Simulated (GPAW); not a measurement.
The system is BaTiO3.

```
Ba Ti O
1.0
     3.99980    0.00000    0.00000
     0.00000    3.99980    0.00000
     0.00000    0.00000    4.01800
Ba Ti O
1 1 3
Direct
  0.00000 0.00000 0.00000
  0.50000 0.50000 0.49000
  0.00000 0.50000 0.51700
  0.50000 0.00000 0.51700
  0.50000 0.50000 0.01900
```

* Program: GPAW 26.7.0
* Task: relaxation of cell and atoms
* Functional: SCAN
* Potentials or basis: GPAW PAW data sets (gpaw-data 1.2.1)
* Cutoff: 800 eV
* Basis: pw
* k mesh: 4 × 4 × 4
* Occupations: fermi-dirac, width 0.05 eV
* Spin: no spin polarisation

At the start: pressure 0.1 GPa; volume 12.86 Å³/atom.

Q: Where does the relaxation end?

A: Over 20 steps the energy falls by 5.2 meV/atom and the volume is 13.05 Å³/atom (+1.5 %); space group P4mm (No. 99, to 0.05 Å).

Step by step:
| step | energy change (eV) | largest force (eV/Å) | pressure (GPa) | volume (Å³) |
| --- | --- | --- | --- | --- |
| 1 | 0.0000 | 0.3179 | 0.08 | 64.28 |
| 2 | -0.0020 | 0.2344 | 0.18 | 64.29 |
| 3 | -0.0075 | 0.0797 | 0.63 | 64.33 |
| 4 | -0.0094 | 0.1004 | 0.93 | 64.39 |
| 5 | -0.0112 | 0.1790 | 1.01 | 64.49 |
| 6 | -0.0053 | 0.7844 | 1.09 | 65.10 |
| 7 | -0.0190 | 0.1776 | 0.43 | 64.86 |
| 8 | -0.0212 | 0.0951 | 0.07 | 64.98 |
| 9 | -0.0230 | 0.0599 | -0.43 | 65.17 |
| 10 | -0.0233 | 0.0538 | -0.48 | 65.19 |
| 11 | -0.0244 | 0.0971 | -0.43 | 65.21 |
| 12 | -0.0247 | 0.0918 | -0.25 | 65.16 |
| 13 | -0.0249 | 0.0611 | -0.02 | 65.10 |
| 14 | -0.0250 | 0.0419 | 0.11 | 65.07 |
| 15 | -0.0251 | 0.0464 | 0.20 | 65.06 |
| 16 | -0.0252 | 0.0431 | 0.20 | 65.08 |
| 17 | -0.0254 | 0.0343 | 0.15 | 65.11 |
| 18 | -0.0256 | 0.0388 | 0.09 | 65.17 |
| 19 | -0.0258 | 0.0335 | 0.03 | 65.23 |
| 20 | -0.0259 | 0.0166 | 0.02 | 65.25 |

Final structure:
```xyz
5
Lattice="3.9751 0.0000 0.0000 0.0000 3.9751 0.0000 0.0000 0.0000 4.1296" Properties=species:S:1:pos:R:3 pbc="T T T"
Ba    0.0000    0.0000   -0.0210
Ti    1.9876    1.9876    1.9673
O     0.0000    1.9876    2.1411
O     1.9876    0.0000    2.1411
O     1.9876    1.9876    0.1460
```

Caveat: the k mesh is coarse; the real-space grid changes only in steps as the cell moves; the PAW data sets were made with another functional, which shifts forces and pressure a little.

Cost: the SCAN cell relaxation behind this (5 atoms in its input) took 37 min (wall time) on one thread of Intel Xeon 6975P-C (Granite Rapids). The host was shared with other jobs.
